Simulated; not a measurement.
YCu6ClO8, one structure, two calculations

Cell: a computed structure from the Materials Project (it need not be an observed phase), taken as it stands.

Space group Fm-3m (No. 225); a = 9.2926 Å.

| site | Wyckoff | site symmetry | x | y | z |
| --- | --- | --- | --- | --- | --- |
| Y | 4a | m-3m | 0.0000 | 0.0000 | 0.0000 |
| Cu | 24d | m.mm | 0.2500 | 0.2500 | 0.0000 |
| Cl | 4b | m-3m | 0.5000 | 0.5000 | 0.5000 |
| O | 32f | .3m | 0.6445 | 0.6445 | 0.8555 |

One atom of each set is listed; the run and its k-mesh use a cell of 16 atoms with edges of 6.57, 6.57, 6.57 Å.

First run. Level of theory: DFT, PBE, plane waves and PAW, scalar-relativistic, 420 eV cutoff, Γ-centred 4×4×4 k-points, Fermi–Dirac smearing 0.02 eV.

```csv
site,V_zz (10²¹ V/m²),η
Cu,-5.09,0.10
O,-12.80,0.00
```

Second run. The same atoms and settings, except that the mesh is 6×6×6 and the Fermi–Dirac smearing is 0.05 eV.

Question: Given the first result, estimate the second.

Answer: 

```tsv
site	V_zz	η	change of V_zz
Cu	-5.11	0.11	-0.02
O	-12.74	0.00	+0.06
```

The largest change of V_zz is on O, from -12.80 to -12.74. Sites without a gradient aren't listed.

Without spin–orbit coupling (the program notes it for Y) the gradients can shift by some per cent, and by up to a factor of two, as the program warns. Semilocal functionals can leave a metal where correlation in the d or f shell opens a gap in the real compound, and that would change the values at and beside Cu.

Run times: of two timed runs behind this (inputs of 16 atoms), the shorter needed 19 s of wall time and the longer 38 s, on one thread of Arm Neoverse V1. Launch command: `dft run input.yaml --threads 1 --pin off --max-ram 2560MiB --backend cpu --events-out ev --progress --plain --runs-dir out`. The hosts were shared, and the program was a development build.
